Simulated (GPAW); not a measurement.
The system is Mg2Ge.

```
CELL_PARAMETERS angstrom
0.00000 3.18900 3.18900
3.18900 0.00000 3.18900
3.18900 3.18900 0.00000
ATOMIC_POSITIONS crystal
Ge 0.00000 0.00000 0.00000
Mg 0.75000 0.75000 0.75000
Mg 0.25000 0.25000 0.25000
```

Base run:

| Item | Value |
| --- | --- |
| Program | GPAW 26.7.0 |
| Functional | LDA |
| Potentials or basis | the program's PAW data sets (release 1.2.1) made for this functional |
| Cutoff | 800 eV |
| Basis | pw |
| k mesh | 7 × 7 × 7 |
| Occupations | fermi-dirac, width 0.05 eV |
| Spin | no spin polarisation |

Its results: band gap on the k mesh 0.26 eV, indirect (least direct gap 0.93 eV); pressure -2.1 GPa.

Problem. The run is repeated on the same cell with these changes: functional from LDA to PBEsol; potentials or basis from the program's PAW data sets (release 1.2.1) made for this functional to PAW data sets generated in the run's folder for this functional. What comes out?

Solution. Band gap on the k mesh 0.21 eV, indirect (least direct gap 1.02 eV); pressure -0.2 GPa.

Caveats: the mesh misses the band edges, which the band path finds closer together.

Wall-clock times with 3 atoms in the input: LDA band structure, 2.1 min; PBEsol band structure, 2.2 min. They ran on one thread of Arm Neoverse V2. This isn't a like-for-like benchmark. The hosts were shared with other jobs, which can slow a run.
